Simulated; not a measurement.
Crystal: MnRh.

```xyz
2
Lattice="2.7789 0.0000 0.0000 0.0000 2.7789 0.0000 0.0000 0.0000 3.5600" Properties=species:S:1:pos:R:3 pbc="T T T"
Rh    1.3895    1.3895    1.7800
Mn    0.0000    0.0000    0.0000
```

Below is the output of the program for this cell. Logs are shortened: lines on timing, memory, paths and dates and some standing lists are left out, and cuts for length are marked.

```text
Warning: RAYON_NUM_THREADS=2 ignored (pool sized by the plan → 2); use --threads N
LAPW: plane waves up to 8.469 Å⁻¹, error target 1.0e-3 eV per atom; small_component_spin mean_spin; Mn in spheres of 1.300 Å, 15 of its electrons in bands, Dirac shells []; Rh in spheres of 1.352 Å, 27 of its electrons in bands, Dirac shells [] (how accurate: hamiltonian.pseudopotentials.lapw.basis_error, Limitations)
Engine: dft, x86_64-unknown-linux-gnu
Pseudopotentials: kind: all_electron
Pseudopotential: Rh, LAPW, valence charge 27, lapw/all_electron/scalar/gaussian/Rh, Koelling and Harmon's equation, gaussian nucleus
Pseudopotential: Mn, LAPW, valence charge 15, lapw/all_electron/scalar/gaussian/Mn, Koelling and Harmon's equation, gaussian nucleus
Functional definition: SPW92
  exchange = slater_x
  correlation = pw_c
Crystal: 2 atoms, lattice volume = 27.492 Å³
Basis set: ecut = 273.25654017800434 eV, 285 PW (Γ), exchange–correlation at level 2
Bands: 28, of which v1, the nominal top of the filled ones, is band 21 counted from 1 (20 counted from 0)
Symmetry: 16 space group operations
Space group: P4/mmm (ITA 123), of the structure as read, at distance tolerance 3.0e-5 Å
Magnetic group: BNS 123.339 (UNI 999), of the structure as read, at distance tolerance 3.0e-5 Å
k-points: 40 of 294
Non-local potential: Rh, projectors of the file, none
Non-local potential: Mn, projectors of the file, none
Initial density: superposition of atomic densities (chi_scale 0.1, normalization cell)
Starting moments: Σ|m| = 4.6 μB on 2 of 2 sites
Initial wavefunctions: plane waves of lowest kinetic energy (no species holds an atomic orbital)
Functional: x = slater, c = lda
iter 1 solved again at ethr=6.70e-4 eV; its pass at ethr=1.00e-1 eV (dr2=2.81e-1 eV) is discarded
[... 29 lines left out ...]
an SCF towards the filling of the open d shells in which the orbitals that avoid the neighbouring atoms hold both spins ahead of the others, with the run's symmetry operations kept, reached no lower state that the run goes on to. This is no proof of a minimum
SCF converged after 11 iterations
Magnetization: 3.0401 μB (22.5201 up, 19.4799 down)
Absolute magnetization: 3.1781 μB (∫|ρ↑−ρ↓|)
Spin contamination: 0.1675 ħ² per cell (⟨S²⟩ above its minimum at these occupations)
Per-site moments (μB) at R_I (Å): [(0.021595797515036708, 1.3517324182411519), (2.9892597943530603, 1.2996115410751987)]
Free energy (F): -161533.565756 eV
Harris-Foulkes:  -161533.565756 eV  (|F-HF|=8.44e-10)
Internal energy: -161533.543488 eV  (E = F + TS)
E sigma→0 (E₀):  -161533.554622 eV
Entropy (-TS):   -0.022268 eV (-11.134 meV/atom)
Fermi energy:    19.798668 eV
--- Per-component energies (eV) ---
  E_band       = -3055.745398
  E_kinetic    = 167298.946397
  E_xc         = -5018.920166
  E_electrostatic = -323813.569719  (all electrons and nuclei)
  E_smearing   = -0.022268  (= −TS)
  E_closure    = 0.000000  (closes the sum)
  E_atoms      = -161514.596644  (free atoms, spherical and without spin; not in F)
  Σ components = -161533.565756   (vs F -161533.565756, Δ=0.00e0)
  Basis errors (estimates in eV, not in F): energy 2.5e-4 per atom: plane waves 2.0e-4 (1.1e-4 summed), levels above the bands 1.1e-97, relativity 3.9e-9, radial functions 4.2e-5, core shells 2.7e-7; eigenvalues (radial functions only) 2.2e-6; not estimated: angular momenta, meshes, grids; target (lapw.basis_error) 1.0e-3; muffin-tin radii Mn 1.300 Å, Rh 1.352 Å
--- Forces (eV/Å), atoms counted from 1 ---
  atom   1  Rh     0.00000000    -0.00000000    -0.00000000
  atom   2  Mn    -0.00000000     0.00000000     0.00000000
  max |Σ_I F_I| component: 2.47e-30 eV/Å
--- Stress (GPa, compression-positive) ---
      -16.648689      -0.000000       0.000000
       -0.000000     -16.648689      -0.000000
        0.000000      -0.000000     -19.583868
  P = ⅓ Tr σ = -17.6271 GPa (-176.271 kbar)
--- Band table (eV; the first three rows and the last of 80) ---
  k-point 0 ↑: bands = ["-277.0462", "-277.0450", "-277.0311", "-277.0311", "-276.9977", "-60.1262", "-58.5647", "-29.2243", "-29.1616", "-29.1616", "-26.5052", "-26.3516", "-26.3516", "11.8075", "14.3751", "14.7011", "17.1388", "17.1388", "17.8094", "18.3713", "19.0925", "20.0682", "20.3644", "20.3644", "23.8349", "31.3407", "31.3407", "31.8972"]
  k-point 1 ↑: bands = ["-277.0462", "-277.0450", "-277.0311", "-277.0311", "-276.9977", "-60.1256", "-58.5652", "-29.2213", "-29.1604", "-29.1604", "-26.5154", "-26.3528", "-26.3528", "12.1990", "14.5418", "14.8567", "17.2736", "17.2736", "17.5824", "18.4591", "18.9420", "19.9620", "20.0025", "20.0025", "22.3575", "32.1228", "32.1228", "33.6228"]
  k-point 2 ↑: bands = ["-277.0462", "-277.0450", "-277.0311", "-277.0311", "-276.9977", "-60.1242", "-58.5663", "-29.2152", "-29.1580", "-29.1580", "-26.5358", "-26.3554", "-26.3554", "13.2597", "14.8478", "15.2748", "17.0243", "17.6790", "17.6790", "18.5812", "18.6862", "19.1910", "19.1910", "19.6979", "19.9432", "34.1429", "34.1429", "35.9582"]
  k-point 39 ↓: bands = ["-277.0345", "-277.0281", "-277.0281", "-277.0086", "-276.9943", "-58.4730", "-56.9892", "-26.5853", "-26.5697", "-26.4429", "-26.2379", "-26.2097", "-26.1902", "15.4168", "16.0233", "16.1527", "18.3002", "18.6698", "18.7106", "19.1191", "20.6167", "21.4216", "22.2497", "27.1631", "27.2313", "29.1014", "29.3976", "29.8919"]
```

Q: What input gives this log?

A: Band structure with LDA, collinear spin, ferromagnetic start. The files as run (others can give the same):

input.yaml
```yaml
crystal:
  lattice:
    - [2.7789296501, 0.0, 0.0]
    - [0.0, 2.7789296501, 0.0]
    - [0.0, 0.0, 3.56]
  atoms:
    - { symbol: Rh, position: [0.5, 0.5, 0.5], spin: 0.6 }
    - { symbol: Mn, position: [0.0, 0.0, 0.0], spin: 4.0 }
kpoints:
  mp_grid: { grid: [7, 7, 6] }
  band_path:
    path:
      - [0.0, 0.0, 0.0]
      - [0.0, 0.5, 0.0]
      - [0.5, 0.5, 0.0]
      - [0.0, 0.0, 0.0]
      - [0.0, 0.0, 0.5]
      - [0.0, 0.5, 0.5]
      - [0.5, 0.5, 0.5]
      - [0.0, 0.0, 0.5]
    npoints: 6
scf:
  occupations: { method: fermi_dirac, width: 0.05 }
hamiltonian:
  xc: lda
  pseudopotentials: { kind: all_electron, lapw: { basis_error: 0.001 } }
magnetization:
  spin_polarized: true
output:
  forces: true
  stress: true
  eigenvalues: true
```

Potentials or basis: all-electron LAPW, scalar-relativistic.
Launch:
```console
$ dft run input.yaml --threads 2 --pin off --max-ram 6144MiB --backend cpu --events-out ev --progress --plain --runs-dir out
```

Caveat: the k mesh is thin for a metal, which can move the energy by tens of meV per atom.

The LDA band structure behind this (2 atoms in its input) took 98 s of wall time on 2 threads of AMD EPYC (Zen 3), with a peak memory of 0.62 GiB. The host was shared with other jobs. The program was a development build.
